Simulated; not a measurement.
MgCr2O4: input and output of an SCF run

We look at MgCr2O4: an experimental structure (space group Fd-3m), with 14 atoms per cell. Source: COD entry 9006187; the sample's temperature and pressure aren't taken into account, and it need not be the stable phase.

Method: DFT, PBE, PAW, plane waves, scalar-relativistic.

Input file:

```yaml
crystal:
  lattice:
    - [0.0, 4.16695, 4.16695]
    - [4.16695, 0.0, 4.16695]
    - [4.16695, 4.16695, 0.0]
  atoms:
    - { symbol: Mg, position: [0.75, 0.75, 0.75] }
    - { symbol: Mg, position: [0.5, 0.5, 0.5] }
    - { symbol: Cr, position: [0.125, 0.125, 0.125], spin: 3.0 }
    - { symbol: Cr, position: [0.625, 0.125, 0.125], spin: 3.0 }
    - { symbol: Cr, position: [0.125, 0.125, 0.625], spin: 3.0 }
    - { symbol: Cr, position: [0.125, 0.625, 0.125], spin: 3.0 }
    - { symbol: O, position: [0.8864, 0.8864, 0.8864] }
    - { symbol: O, position: [0.9092, 0.3636, 0.3636] }
    - { symbol: O, position: [0.8864, 0.8864, 0.3408] }
    - { symbol: O, position: [0.3636, 0.9092, 0.3636] }
    - { symbol: O, position: [0.3408, 0.8864, 0.8864] }
    - { symbol: O, position: [0.3636, 0.3636, 0.3636] }
    - { symbol: O, position: [0.8864, 0.3408, 0.8864] }
    - { symbol: O, position: [0.3636, 0.3636, 0.9092] }
magnetization:
  spin_polarized: true
hamiltonian:
  xc: pbe
  pseudopotentials: { kind: paw }
basis:
  ecutwfc: 420
kpoints:
  mp_grid: { grid: [3, 3, 3] }
scf:
  occupations: { method: fermi_dirac, width: 0.05 }
  lower_state_search: "off"
output:
  forces: true
  stress: true
  write_density: true
  write_potential: true
  elf: true
  volumetric_format: npy
```

Command:
```sh
dft run input.yaml --threads 4 --pin off --max-ram 9216MiB --backend cpu --events-out ev --progress --plain --runs-dir out
```

Output (shortened):

```
Pseudopotentials: kind: paw
Pseudopotential: Mg, paw, valence charge 10, recommended cutoff 420 eV (normal), Mg.paw
Pseudopotential: Cr, paw, valence charge 14, recommended cutoff 420 eV (normal), Cr.paw
Pseudopotential: O, paw, valence charge 6, recommended cutoff 420 eV (normal), O.paw
Functional definition: PBE
Crystal: 14 atoms, lattice volume = 144.705 Å³
Basis set: ecut = 420 eV, 2741 PW (Γ), exchange–correlation on 80×80×80 points (8 copies of the dense FFT grid, shifted against one another)
Bands: 82, of which v1, the nominal top of the filled ones, is band 62 counted from 1 (61 counted from 0)
Symmetry: 48 space group operations
Space group: Fd-3m (ITA 227), of the structure as read, at distance tolerance 5.3e-5 Å
Magnetic group: BNS 227.128 (UNI 1630), of the structure as read, at distance tolerance 5.3e-5 Å
k-points: 4 of 27
Non-local potential: Mg, projectors of the file, l = 0: 3, l = 1: 2, l = 2: 1
Non-local potential: Cr, projectors of the file, l = 0: 3, l = 1: 2, l = 2: 3, l = 3: 1
Non-local potential: O, projectors of the file, l = 0: 2, l = 1: 2, l = 2: 1
Initial density: superposition of atomic densities (chi_scale 0.1, normalization cell, long waves kept (reshape's long-wave potential 0.01 eV rms))
Starting moments: Σ|m| = 12 μB on 4 of 14 sites
Initial wavefunctions: pseudopotential atomic-orbital guess
Functional: x = pbe(κ = 0.804, μ = 0.2195149727645171), c = pbe(β = 0.06672455060314922)
SCF iter   1: F=—  HF=-21907.397410 eV  |F-HF|=—  |Δ(HF+E_count)|=         —  Δρ=5.28e-2 (↑5.28e-2 ↓4.19e-2)  dr2=4.01e0  dr2_m=1.67e0  M=11.982 μB ∫|m|=12.291 μB  β_m=0.30  ethr=3.10e-3  ⟨swp⟩=5.9  Hψ=2555  notcnv=0  defer=1
preconditioner: auto → Resta (q_TF=auto, 2.659 Å⁻¹)  ε∞=6.7  [insulator: Δε(μ)=0.358 eV  Ē_g=11.232 eV  σ=0.050 eV  W_gap=0.87  n_scr=58 (ndim 8)  ℏωp=26.9 eV  f_vac=0.000  D(μ)=0.34/eV (n_scr^D=0)  ε∞_Penn≈6.7]
spin=Collinear: Resta preconditioning applied to the charge; magnetization (m = ρ↑ − ρ↓) channel mixes plain (no charge-response kernel on spin).
SCF iter   2: F=—  HF=-21908.053451 eV  |F-HF|=—  |Δ(HF+E_count)|=   6.56e-1  Δρ=3.97e-2 (↑3.97e-2 ↓2.86e-2)  dr2=1.91e0  dr2_m=9.02e-1  M=11.997 μB ∫|m|=12.279 μB  β_m=0.30  ethr=3.10e-3  ⟨swp⟩=2.0  Hψ=839  notcnv=0  defer=78
Mixer restart at iter 2: flushing history
spin-set hold released at iteration 2 (the charge has settled, or the pull on large starting moments outlasts its swing): the magnetisation degrees of freedom join the quasi-Newton model from the next iteration; the mixer history was flushed
SCF iter   3: F=—  HF=-21908.493403 eV  |F-HF|=—  |Δ(HF+E_count)|=   4.40e-1  Δρ=2.90e-2 (↑2.90e-2 ↓2.12e-2)  dr2=1.13e0  dr2_m=4.63e-1  M=11.999 μB ∫|m|=12.251 μB  β_m=0.65  ethr=1.54e-3  ⟨swp⟩=2.0  Hψ=639  notcnv=0  defer=79
SCF iter   4: F=—  HF=-21909.073617 eV  |F-HF|=—  |Δ(HF+E_count)|=   5.80e-1  Δρ=4.67e-3 (↑4.67e-3 ↓2.83e-3)  dr2=8.74e-2  dr2_m=3.12e-3  M=12.000 μB ∫|m|=12.153 μB  β_m=0.74  ethr=9.14e-4  ⟨swp⟩=2.4  Hψ=1085  notcnv=0  defer=79
SCF iter   5: F=—  HF=-21909.093004 eV  |F-HF|=—  |Δ(HF+E_count)|=   1.94e-2  Δρ=3.42e-3 (↑2.88e-3 ↓3.42e-3)  dr2=5.65e-2  dr2_m=4.28e-4  M=12.000 μB ∫|m|=12.142 μB  β_m=0.69  ethr=7.05e-5  ⟨swp⟩=2.2  Hψ=1057  notcnv=0  defer=79
SCF iter   6: F=—  HF=-21909.093410 eV  |F-HF|=—  |Δ(HF+E_count)|=   4.05e-4  Δρ=9.49e-4 (↑9.49e-4 ↓6.30e-4)  dr2=3.31e-3  dr2_m=2.66e-4  M=12.000 μB ∫|m|=12.131 μB  β_m=0.79  ethr=4.55e-5  ⟨swp⟩=2.1  Hψ=892  notcnv=0  defer=79
SCF iter   7: F=—  HF=-21909.096985 eV  |F-HF|=—  |Δ(HF+E_count)|=   3.58e-3  Δρ=3.05e-4 (↑3.05e-4 ↓2.04e-4)  dr2=4.86e-4  dr2_m=1.35e-5  M=12.000 μB ∫|m|=12.128 μB  β_m=0.81  ethr=2.67e-6  ⟨swp⟩=2.9  Hψ=1094  notcnv=0  defer=79
SCF iter   8: F=—  HF=-21909.097260 eV  |F-HF|=—  |Δ(HF+E_count)|=   2.74e-4  Δρ=8.49e-5 (↑8.49e-5 ↓7.95e-5)  dr2=2.93e-5  dr2_m=1.58e-6  M=12.000 μB ∫|m|=12.128 μB  β_m=0.90  ethr=3.92e-7  ⟨swp⟩=2.0  Hψ=817  notcnv=0  defer=79
SCF iter   9: F=—  HF=-21909.096419 eV  |F-HF|=—  |Δ(HF+E_count)|=   8.41e-4  Δρ=3.20e-5 (↑2.40e-5 ↓3.20e-5)  dr2=4.06e-6  dr2_m=1.02e-7  M=12.000 μB ∫|m|=12.128 μB  β_m=0.95  ethr=2.36e-8  ⟨swp⟩=2.0  Hψ=1129  notcnv=0  defer=79
SCF iter  10: F=—  HF=-21909.096423 eV  |F-HF|=—  |Δ(HF+E_count)|=   3.92e-6  Δρ=1.02e-5 (↑1.02e-5 ↓7.28e-6)  dr2=4.04e-7  dr2_m=6.78e-9  M=12.000 μB ∫|m|=12.129 μB  β_m=0.98  ethr=3.28e-9  ⟨swp⟩=2.0  Hψ=870  notcnv=0  defer=79
SCF iter  11: F=-21909.096423 eV  HF=-21909.096423 eV  |F-HF|=3.46e-9  |Δ(HF+E_count)|=   1.18e-7  Δρ=1.69e-6 (↑1.69e-6 ↓1.68e-6)  dr2=1.15e-8  dr2_m=1.45e-10  M=12.000 μB ∫|m|=12.129 μB  ethr=8.06e-11  ⟨swp⟩=13.5  Hψ=4076  notcnv=0
SCF 1 converged in 11 iterations: F = -21909.096423 eV  dr2 = 1.15e-8
  greatest PAW one-centre occupation: 1.000 electrons in one spin orbital (limit 2), on the Mg atom at site 1 (counted from 0), in its partial waves of l = 0
SCF converged after 11 iterations
Magnetization: 12.0000 μB (68.0000 up, 56.0000 down)
Absolute magnetization: 12.1356 μB (∫|ρ↑−ρ↓|, with the PAW one-centre terms)
Spin contamination: 0.0633 ħ² per cell (⟨S²⟩ above its minimum at these occupations)
Per-site moments (μB) at R_I (Å): [(0.0064, 0.8121), (0.0064, 0.8121), (2.4156, 0.8221), (2.4156, 0.8221), (2.4156, 0.8221), (2.4156, 0.8221), (0.0238, 0.8121), (0.0238, 0.8121), (0.0238, 0.8121), (0.0238, 0.8121), (0.0238, 0.8121), (0.0238, 0.8121), (0.0238, 0.8121), (0.0238, 0.8121)]
Free energy (F): -21909.096423 eV
Harris-Foulkes:  -21909.096423 eV  (|F-HF|=3.46e-9)
Internal energy: -21909.096407 eV  (E = F + TS)
E sigma→0 (E₀):  -21909.096415 eV
Entropy (-TS):   -0.000015 eV (-0.001 meV/atom)
Fermi energy:    11.544683 eV
--- Per-component energies (eV) ---
  E_band       = -1568.360634
  E_kinetic    = 2927.271112
  E_local      = -12331.397077  (includes V_loc(G=0)·N_el)
  E_nonlocal   = 900.290364
  E_hartree    = 4887.852971
  E_xc         = -1207.128323
  E_vxc        = -1540.778646  (∫ρ·V_xc dr)
  E_paw        = -6634.402953  (= ΣΔE_a)
  E_vpaw       = -1299.470734  (= ΣTr[D̂ρ^β])
  E_aug_tail   = 0.021483  (compensation charges beyond the density's cutoff)
  E_ewald      = -10451.603984
  E_smearing   = -0.000015  (= −TS)
  E_closure    = 0.000000  (closes the sum)
  Σ components = -21909.096423   (vs F -21909.096423, Δ=0.00e0)
--- Forces (eV/Å), atoms counted from 1 ---
  atom   1  Mg     0.00000000    -0.00000000     0.00000000
  atom   2  Mg     0.00000000     0.00000000    -0.00000000
  atom   3  Cr     0.00000000    -0.00000000    -0.00000000
  atom   4  Cr     0.00000000    -0.00000000    -0.00000000
  atom   5  Cr     0.00000000     0.00000000     0.00000000
  atom   6  Cr     0.00000000     0.00000000    -0.00000000
  atom   7  O     -0.02669520    -0.02669520    -0.02669520
  atom   8  O      0.02669520    -0.02669520    -0.02669520
  atom   9  O      0.02669520     0.02669520    -0.02669520
  atom  10  O     -0.02669520     0.02669520    -0.02669520
  atom  11  O     -0.02669520     0.02669520     0.02669520
  atom  12  O      0.02669520     0.02669520     0.02669520
  atom  13  O      0.02669520    -0.02669520     0.02669520
  atom  14  O     -0.02669520    -0.02669520     0.02669520
  max |Σ_I F_I| component: 3.47e-17 eV/Å
--- Stress (GPa, compression-positive) ---
        5.705147      -0.000000      -0.000000
       -0.000000       5.705147      -0.000000
       -0.000000       0.000000       5.705147
  P = ⅓ Tr σ = 5.7051 GPa (57.051 kbar)
--- Band table (eV; the first three rows and the last of 8) ---
k-point 0 ↑: bands = ["-63.7175", "-63.7172", "-61.8697", "-61.8468", "-61.8468", "-61.8468", "-33.4043", "-33.2833", "-33.2833", "-33.2833", "-33.2272", "-33.2272", "-33.1616", "-33.1616", "-33.1616", "-33.1605", "-33.1605", "-33.1605", "-30.4823", "-30.4823", "-30.4823", "-30.4802", "-30.4802", "-30.4802", "-9.0171", "-7.7248", "-7.7248", "-7.7248", "-7.6846", "-7.4834", "-7.4834", "-7.4834", "2.9436", "3.7899", "3.7899", "3.7899", "4.6506", "5.1449", "5.1449", "5.4892", "5.4892", "6.1528", "6.1528", "6.1528", "6.3779", "6.3779", "6.3779", "6.9935", "6.9935", "6.9935", [...]
k-point 1 ↑: bands = ["-63.7174", "-63.7172", "-61.8658", "-61.8507", "-61.8469", "-61.8469", "-33.3739", "-33.2718", "-33.2689", "-33.2689", "-33.2193", "-33.2193", "-33.2035", "-33.1840", "-33.1840", "-33.1616", "-33.1608", "-33.1608", "-30.4824", "-30.4824", "-30.4822", "-30.4804", "-30.4801", "-30.4801", "-8.7536", "-7.9722", "-7.7185", "-7.7024", "-7.7024", "-7.5436", "-7.5094", "-7.5094", "3.4824", "4.2429", "4.2429", "4.4109", "4.7058", "5.0143", "5.0143", "5.3586", "5.3586", "5.9991", "6.0051", "6.0391", "6.0391", "6.3328", "6.3328", "6.4880", "6.8456", "6.8456", [...]
k-point 2 ↑: bands = ["-63.7174", "-63.7173", "-61.8640", "-61.8526", "-61.8468", "-61.8468", "-33.3571", "-33.2914", "-33.2531", "-33.2531", "-33.2282", "-33.2109", "-33.2000", "-33.1916", "-33.1916", "-33.1781", "-33.1611", "-33.1611", "-30.4826", "-30.4826", "-30.4818", "-30.4808", "-30.4800", "-30.4800", "-8.6601", "-7.9974", "-7.7244", "-7.6869", "-7.6869", "-7.6179", "-7.5326", "-7.5326", "3.6492", "4.2098", "4.4953", "4.4953", "4.7259", "5.0194", "5.0531", "5.3789", "5.6037", "5.7440", "5.7440", "6.1704", "6.3252", "6.4065", "6.4065", "6.5962", "6.5962", "6.6444", [...]
k-point 3 ↓: bands = ["-63.7106", "-63.7106", "-58.8778", "-58.8714", "-58.8618", "-58.8618", "-30.4790", "-30.4760", "-30.4755", "-30.4745", "-30.4742", "-30.4728", "-30.4594", "-30.4098", "-30.3439", "-30.3388", "-30.3079", "-30.2902", "-30.2764", "-30.2604", "-30.2534", "-30.2509", "-30.2472", "-30.2270", "-8.3301", "-8.0602", "-7.7851", "-7.6453", "-7.6069", "-7.4607", "-7.4582", "-7.4449", "4.5947", "4.7282", "5.1075", "5.1614", "5.2449", "5.3187", "5.4859", "5.6537", "5.8009", "5.8232", "6.1250", "6.3370", "6.4360", "6.5370", "6.6465", "6.8625", "6.8875", "6.8935", [...]
```

Among 14 converged runs of this cell from various starts and settings, this end is 19.1 meV/atom above the lowest found (antiferromagnetic, site moments Cr3 2.33, Cr4 -2.33, Cr5 2.33, Cr6 -2.33 μB, total 0.00 μB per cell, a gap of 1.80 eV on the k-mesh). Sign patterns typed on Cr3 Cr4 Cr5 Cr6: ++++, +---, +-+-, +--+, 000+; other orders that fit weren't typed.

A semilocal functional without U tends to delocalise d and f electrons, and can give a metal where the real compound is an insulator. Gaps of semilocal functionals run low against measured ones.

The run took 3.4 s on 4 threads of AMD EPYC 7R43 64-Core Processor (Zen 3), on a shared host, peak memory 0.59 GiB.
